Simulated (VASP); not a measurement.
# NaI (Fm-3m) in VASP: further runs

Aim: see how the results for NaI move with the level of theory and the settings. Levels: PBE+D3, PBEsol0, HF. Tasks: optical spectrum, density of states, band structure.

Everything below comes from runs of VASP 6.6.1. Logs are shortened: lines on timing, memory, paths and dates and some standing lists are left out, and cuts for length are marked.

## 1. The crystal as given

It takes space group Fm-3m (No. 225, cubic). The conventional cell has a = 6.473 Å, b = 6.473 Å, c = 6.473 Å, α = 90.00°, β = 90.00°, γ = 90.00°. I (site symmetry m-3m) is surrounded by 6 Na at 3.24 Å. Na (site symmetry m-3m) is surrounded by 6 I at 3.24 Å.

## 2. Optical spectrum, PBE+D3 (volume scaled by 0.88)

INCAR reads:

```
PREC = Accurate
ENCUT = 520
EDIFF = 1E-7
ISMEAR = -1
SIGMA = 0.05
LREAL = False
LASPH = True
NELM = 60
ALGO = Fast
ISIF = 2
LWAVE = False
LCHARG = False
GGA = PE
IVDW = 11
LOPTICS = True
NBANDS = 52
NEDOS = 2000
CSHIFT = 0.05
```

NaI.cif reads:

```cif
data_NaI
_cell_length_a 6.20278049
_cell_length_b 6.20278049
_cell_length_c 6.20278049
_cell_angle_alpha 90.00000000
_cell_angle_beta 90.00000000
_cell_angle_gamma 90.00000000
_space_group_name_H-M_alt 'Fm-3m'
_space_group_name_Hall '-F 4 2 3'
_space_group_IT_number 225
loop_
_space_group_symop_operation_xyz
'x,y,z'
'-x,-y,-z'
'-y,x,z'
'y,-x,-z'
'-x,-y,z'
'x,y,-z'
'y,-x,z'
'-y,x,-z'
'x,-y,-z'
'-x,y,z'
'-y,-x,-z'
'y,x,z'
'-x,y,-z'
'x,-y,z'
'y,x,-z'
'-y,-x,z'
'z,x,y'
'-z,-x,-y'
'z,-y,x'
'-z,y,-x'
'z,-x,-y'
'-z,x,y'
'z,y,-x'
'-z,-y,x'
'-z,x,-y'
'z,-x,y'
'-z,-y,-x'
'z,y,x'
'-z,-x,y'
'z,x,-y'
'-z,y,x'
'z,-y,-x'
'y,z,x'
'-y,-z,-x'
'x,z,-y'
'-x,-z,y'
'-y,z,-x'
'y,-z,x'
'-x,z,y'
'x,-z,-y'
'-y,-z,x'
'y,z,-x'
'-x,-z,-y'
'x,z,y'
'y,-z,-x'
'-y,z,x'
'x,-z,y'
'-x,z,-y'
'x,y+1/2,z+1/2'
'-x,-y+1/2,-z+1/2'
'-y,x+1/2,z+1/2'
'y,-x+1/2,-z+1/2'
[... 63 lines left out ...]
'-z+1/2,y,-x+1/2'
'z+1/2,-x,-y+1/2'
'-z+1/2,x,y+1/2'
'z+1/2,y,-x+1/2'
'-z+1/2,-y,x+1/2'
'-z+1/2,x,-y+1/2'
'z+1/2,-x,y+1/2'
'-z+1/2,-y,-x+1/2'
'z+1/2,y,x+1/2'
'-z+1/2,-x,y+1/2'
'z+1/2,x,-y+1/2'
'-z+1/2,y,x+1/2'
'z+1/2,-y,-x+1/2'
'y+1/2,z,x+1/2'
'-y+1/2,-z,-x+1/2'
'x+1/2,z,-y+1/2'
'-x+1/2,-z,y+1/2'
'-y+1/2,z,-x+1/2'
'y+1/2,-z,x+1/2'
'-x+1/2,z,y+1/2'
'x+1/2,-z,-y+1/2'
'-y+1/2,-z,x+1/2'
'y+1/2,z,-x+1/2'
'-x+1/2,-z,-y+1/2'
'x+1/2,z,y+1/2'
'y+1/2,-z,-x+1/2'
'-y+1/2,z,x+1/2'
'x+1/2,-z,y+1/2'
'-x+1/2,z,-y+1/2'
'x+1/2,y+1/2,z'
'-x+1/2,-y+1/2,-z'
'-y+1/2,x+1/2,z'
'y+1/2,-x+1/2,-z'
'-x+1/2,-y+1/2,z'
'x+1/2,y+1/2,-z'
'y+1/2,-x+1/2,z'
'-y+1/2,x+1/2,-z'
'x+1/2,-y+1/2,-z'
'-x+1/2,y+1/2,z'
'-y+1/2,-x+1/2,-z'
'y+1/2,x+1/2,z'
'-x+1/2,y+1/2,-z'
'x+1/2,-y+1/2,z'
'y+1/2,x+1/2,-z'
'-y+1/2,-x+1/2,z'
'z+1/2,x+1/2,y'
'-z+1/2,-x+1/2,-y'
'z+1/2,-y+1/2,x'
'-z+1/2,y+1/2,-x'
'z+1/2,-x+1/2,-y'
'-z+1/2,x+1/2,y'
'z+1/2,y+1/2,-x'
'-z+1/2,-y+1/2,x'
'-z+1/2,x+1/2,-y'
'z+1/2,-x+1/2,y'
'-z+1/2,-y+1/2,-x'
'z+1/2,y+1/2,x'
'-z+1/2,-x+1/2,y'
'z+1/2,x+1/2,-y'
'-z+1/2,y+1/2,x'
'z+1/2,-y+1/2,-x'
'y+1/2,z+1/2,x'
'-y+1/2,-z+1/2,-x'
'x+1/2,z+1/2,-y'
'-x+1/2,-z+1/2,y'
'-y+1/2,z+1/2,-x'
'y+1/2,-z+1/2,x'
'-x+1/2,z+1/2,y'
'x+1/2,-z+1/2,-y'
'-y+1/2,-z+1/2,x'
'y+1/2,z+1/2,-x'
'-x+1/2,-z+1/2,-y'
'x+1/2,z+1/2,y'
'y+1/2,-z+1/2,-x'
'-y+1/2,z+1/2,x'
'x+1/2,-z+1/2,y'
'-x+1/2,z+1/2,-y'
loop_
_atom_site_label
_atom_site_type_symbol
_atom_site_symmetry_multiplicity
_atom_site_Wyckoff_symbol
_atom_site_fract_x
_atom_site_fract_y
_atom_site_fract_z
_atom_site_occupancy
I1 I 4 b 0.5000000000 0.0000000000 0.0000000000 1
Na1 Na 4 a 0.0000000000 0.0000000000 0.0000000000 1
```

KPOINTS reads:

```
regular mesh
0
Gamma
  5 5 5
```

POSCAR reads:

```
I  Na
 1.0000000000000000
     6.2027804900000003    0.0000000000000000    0.0000000000000000
     0.0000000000000000    6.2027804900000003    0.0000000000000000
     0.0000000000000000    0.0000000000000000    6.2027804900000003
 I   Na 
   4   4
Cartesian
  3.1013902450000002  0.0000000000000000  0.0000000000000000
  0.0000000000000000  3.1013902450000002  0.0000000000000000
  0.0000000000000000  0.0000000000000000  3.1013902450000002
  3.1013902450000002  3.1013902450000002  3.1013902450000002
  0.0000000000000000  0.0000000000000000  0.0000000000000000
  0.0000000000000000  3.1013902450000002  3.1013902450000002
  3.1013902450000002  0.0000000000000000  3.1013902450000002
  3.1013902450000002  3.1013902450000002  0.0000000000000000
```

Potentials or basis: VASP PAW PBE potentials, release 64 (I, Na_pv).

Run with:

```sh
ase convert -i cif -o vasp NaI.cif POSCAR
cat potpaw_PBE.64/I/POTCAR potpaw_PBE.64/Na_pv/POTCAR > POTCAR
mpirun -np 1 vasp_std > vasp.out
```

OUTCAR:

```text
PREC = Accurate
   ENCUT = 520
   EDIFF = 1E-7
   ISMEAR = -1
   LREAL = False
   LASPH = True
   NELM = 60
   ISIF = 2
   GGA = PE
   IVDW = 11
 IVDW          = 11

 ion  position               nearest neighbor table
   1  0.500  0.000  0.000-   5 3.10   7 3.10   8 3.10   7 3.10   8 3.10   5 3.10
   2  0.000  0.500  0.000-   5 3.10   6 3.10   8 3.10   6 3.10   5 3.10   8 3.10
   3  0.000  0.000  0.500-   5 3.10   6 3.10   7 3.10   5 3.10   6 3.10   7 3.10
   4  0.500  0.500  0.500-   6 3.10   7 3.10   8 3.10   8 3.10   7 3.10   6 3.10
   5  0.000  0.000  0.000-   1 3.10   2 3.10   3 3.10   3 3.10   2 3.10   1 3.10
   6  0.000  0.500  0.500-   2 3.10   3 3.10   4 3.10   2 3.10   3 3.10   4 3.10
   7  0.500  0.000  0.500-   1 3.10   3 3.10   4 3.10   1 3.10   4 3.10   3 3.10
   8  0.500  0.500  0.000-   1 3.10   2 3.10   4 3.10   4 3.10   1 3.10   2 3.10

  LATTYP: Found a simple cubic cell.
 ALAT       =     6.2027804900

  Lattice vectors:

 A1 = (   6.2027804900,   0.0000000000,   0.0000000000)
 A2 = (   0.0000000000,   6.2027804900,   0.0000000000)
 A3 = (   0.0000000000,   0.0000000000,   6.2027804900)

Analysis of symmetry for initial positions (statically):
=====================================================================
 Subroutine PRICEL returns following result:

  LATTYP: Found a face centered cubic cell.
 ALAT       =     6.2027804900

  Lattice vectors:

 A1 = (   3.1013902450,  -3.1013902450,   0.0000000000)
 A2 = (   3.1013902450,   0.0000000000,   3.1013902450)
 A3 = (   0.0000000000,  -3.1013902450,   3.1013902450)

   4 primitive cells build up your supercell.

 Routine SETGRP: Setting up the symmetry group for a
 simple cubic supercell.

 Subroutine GETGRP returns: Found 48 space group operations
[... 618 lines left out ...]
      direct lattice vectors                 reciprocal lattice vectors
     6.202780490  0.000000000  0.000000000     0.161218022  0.000000000  0.000000000
     0.000000000  6.202780490  0.000000000     0.000000000  0.161218022  0.000000000
     0.000000000  0.000000000  6.202780490     0.000000000  0.000000000  0.161218022

 POSITION                                       TOTAL-FORCE (eV/Angst)
 -----------------------------------------------------------------------------------
      3.10139      0.00000      0.00000         0.000000     -0.000000      0.000000
      0.00000      3.10139      0.00000        -0.000000     -0.000000     -0.000000
      0.00000      0.00000      3.10139        -0.000000     -0.000000     -0.000000
      3.10139      3.10139      3.10139         0.000000      0.000000      0.000000
      0.00000      0.00000      0.00000        -0.000000     -0.000000      0.000000
      0.00000      3.10139      3.10139        -0.000000      0.000000     -0.000000
      3.10139      0.00000      3.10139        -0.000000      0.000000      0.000000
      3.10139      3.10139      0.00000        -0.000000     -0.000000      0.000000
 -----------------------------------------------------------------------------------
    total drift:                                0.000000      0.000000     -0.000000

  FREE ENERGIE OF THE ION-ELECTRON SYSTEM (eV)
  ---------------------------------------------------
  free  energy   TOTEN  =       -23.2220454870 eV

  energy  without entropy=      -23.2220454869  energy(sigma->0) =      -23.22204549

 electrical conductivity sigma (Mega S m-1) (frequency dependency in vasprun.xml)
  --------------------------------------------------------------------------------------
       0.000       0.000       0.000
       0.000       0.000       0.000
       0.000       0.000       0.000

  frequency dependent IMAGINARY DIELECTRIC FUNCTION (independent particle, no local field effects) density-density
     E(ev)      X         Y         Z        XY        YZ        ZX
  --------------------------------------------------------------------------------------------------------------
     0.00000     0.00000     0.00000     0.00000     0.00000     0.00000     0.00000
     0.42464     0.00257     0.00257     0.00257     0.00000     0.00000     0.00000
     0.84928     0.00527     0.00527     0.00527     0.00000     0.00000     0.00000
     1.27392     0.00829     0.00829     0.00829     0.00000     0.00000     0.00000
     1.69855     0.01183     0.01183     0.01183     0.00000     0.00000     0.00000
     2.12319     0.01623     0.01623     0.01623     0.00000     0.00000     0.00000
[... 92 lines left out ...]
    41.61459     0.00029     0.00029     0.00029     0.00000     0.00000     0.00000
    42.03923     0.00027     0.00027     0.00027     0.00000     0.00000     0.00000

  frequency dependent      REAL DIELECTRIC FUNCTION (independent particle, no local field effects) density-density
     E(ev)        X           Y           Z          XY          YZ          ZX
  --------------------------------------------------------------------------------------------------------------
     0.00000     3.83081     3.83081     3.83081     0.00000     0.00000    -0.00000
     0.42464     3.84165     3.84165     3.84165     0.00000     0.00000    -0.00000
     0.84928     3.87477     3.87477     3.87477     0.00000     0.00000    -0.00000
     1.27392     3.93205     3.93205     3.93205     0.00000     0.00000    -0.00000
     1.69855     4.01697     4.01697     4.01697     0.00000     0.00000    -0.00000
     2.12319     4.13532     4.13532     4.13532     0.00000     0.00000    -0.00000
[... 92 lines left out ...]
    41.61459     0.89578     0.89578     0.89578     0.00000     0.00000     0.00000
    42.03923     0.89816     0.89816     0.89816     0.00000     0.00000     0.00000

  frequency dependent IMAGINARY DIELECTRIC FUNCTION (independent particle, no local field effects) current-current
     E(ev)      X         Y         Z        XY        YZ        ZX
  --------------------------------------------------------------------------------------------------------------
     0.00000    13.34426    13.34426    13.34426    -0.00000     0.00000     0.00000
     0.42464     0.67233     0.67233     0.67233    -0.00000     0.00000     0.00000
     0.84928     0.34407     0.34407     0.34407    -0.00000     0.00000     0.00000
     1.27392     0.23866     0.23866     0.23866    -0.00000     0.00000     0.00000
     1.69855     0.18963     0.18963     0.18963    -0.00000     0.00000     0.00000
     2.12319     0.16408     0.16408     0.16408    -0.00000     0.00000     0.00000
[... 92 lines left out ...]
    41.61459     0.00004     0.00004     0.00004     0.00000    -0.00000    -0.00000
    42.03923     0.00003     0.00003     0.00003     0.00000    -0.00000    -0.00000

  frequency dependent      REAL DIELECTRIC FUNCTION (independent particle, no local field effects) current-current
     E(ev)        X           Y           Z          XY          YZ          ZX
  --------------------------------------------------------------------------------------------------------------
     0.00000     3.83262     3.83262     3.83262    -0.00000     0.00000     0.00000
     0.42464     3.84345     3.84345     3.84345    -0.00000     0.00000     0.00000
     0.84928     3.87661     3.87661     3.87661    -0.00000     0.00000     0.00000
     1.27392     3.93397     3.93397     3.93397    -0.00000     0.00000     0.00000
     1.69855     4.01901     4.01901     4.01901    -0.00000     0.00000     0.00000
     2.12319     4.13753     4.13753     4.13753    -0.00000     0.00000     0.00000
[... 92 lines left out ...]
    41.61459     0.89577     0.89577     0.89577     0.00000     0.00000    -0.00000
    42.03923     0.89815     0.89815     0.89815     0.00000     0.00000    -0.00000
```

It took 1.9 min on 1 thread of Intel Xeon Platinum 8488C (Sapphire Rapids), shared host; peak memory 0.47 GiB.

Results:

| Item | Value |
| --- | --- |
| Free energy | -23.2220 eV |
| Pressure | 2.2 GPa |
| Band gap on the k mesh | 4.02 eV |
| Dispersion energy per atom | -0.254 eV |

Dielectric function (mean over the directions given):
```tsv
energy (eV)	real part	imaginary part
0.25	3.83	0.00
0.93	3.88	0.01
1.61	4.00	0.01
2.29	4.19	0.02
2.97	4.52	0.03
3.65	5.11	0.07
4.33	6.01	0.18
5.01	7.45	1.89
5.69	11.42	3.75
6.37	5.08	10.78
7.05	0.96	5.26
7.73	0.67	7.70
8.41	-4.10	7.10
9.09	-1.30	4.02
9.77	-2.44	2.22
10.45	-2.25	1.95
11.13	-1.39	0.93
11.80	-1.28	0.75
12.48	-0.96	0.60
13.16	-0.74	0.39
13.84	-0.54	0.35
14.52	-0.29	0.12
15.20	-0.10	0.05
15.88	0.08	0.01
16.56	0.20	0.02
17.24	0.28	0.01
17.92	0.35	0.02
18.60	0.42	0.01
19.28	0.47	0.01
19.96	0.51	0.01
```

Caveat: spectra need much finer meshes, so this one isn't converged; independent-particle spectra lack excitons; spin-orbit coupling is left out, which moves the levels of the heavy elements.

[end of part 1 of 2]
